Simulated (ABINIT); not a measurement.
The system is Li2O.

```
O Li
1.0
     0.00000    2.32685    2.32685
     2.32685    0.00000    2.32685
     2.32685    2.32685    0.00000
O Li
1 2
Direct
  0.00000 0.00000 0.00000
  0.25000 0.25000 0.25000
  0.75000 0.75000 0.75000
```

The cell comes from a database or a generator and needn't be the stable form of this composition.

Program: ABINIT 10.8.3 (patched build). Alike in all runs: no spin polarisation; cell as given; smearing fermi-dirac 0.05 eV. Hardware: 1 thread of Arm Neoverse V1, with other jobs on the host.

**Question.** Order these runs on this cell by their wall time, lowest first.
A. task single point; level LDA; potentials or basis JTH PAW LDA v2.0; k mesh 8 × 8 × 8; cutoff (eV) 626; fine-grid cutoff 1224.51 eV
B. task single point; level r2SCAN; potentials or basis JTH PAW PBE v2.0; k mesh 13 × 13 × 13; cutoff (eV) 762; fine-grid cutoff 1360.57 eV
C. task band structure; level SOGGA; potentials or basis JTH PAW PBE v2.0; k mesh 10 × 10 × 10; cutoff (eV) 626; fine-grid cutoff 1224.51 eV

**Answer.** A (8.9 s), C (45 s), B (94 s).
